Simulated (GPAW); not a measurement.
The system is NaF (Villiaumite).

```xyz
2
Lattice="0.0000 2.3200 2.3200 2.3200 0.0000 2.3200 2.3200 2.3200 0.0000" Properties=species:S:1:pos:R:3 pbc="T T T"
Na    0.0000    0.0000    0.0000
F     2.3200    2.3200    2.3200
```

Base run:

```yaml
Program: GPAW 26.7.0
Functional: vdW-DF2
Potentials_or_basis: GPAW PAW data sets (gpaw-data 1.2.1)
Cutoff: 800 eV
Basis: pw
k_mesh: 10 × 10 × 10
Occupations: fermi-dirac, width 0.05 eV
Spin: no spin polarisation
```

Its results: band gap on the k mesh 6.25 eV, direct.

Problem. The run is repeated on the same cell with these changes: functional from vdW-DF2 to HSE06; cutoff from 800 eV to 600 eV; k mesh from 10 × 10 × 10 to 8 × 8 × 8. What comes out?

Solution. Band gap on the k mesh 8.44 eV, direct.

Several settings changed at once, so the effect can't be laid on one alone.

Wall times with 2 atoms in the input: vdW-DF2 band structure, 30 s on one thread of Arm Neoverse V2; HSE06 single point, 52 min on 8 MPI ranks of Intel Xeon Platinum 8259CL (Skylake/Cascade Lake). This isn't a like-for-like benchmark. The hosts were shared with other jobs.
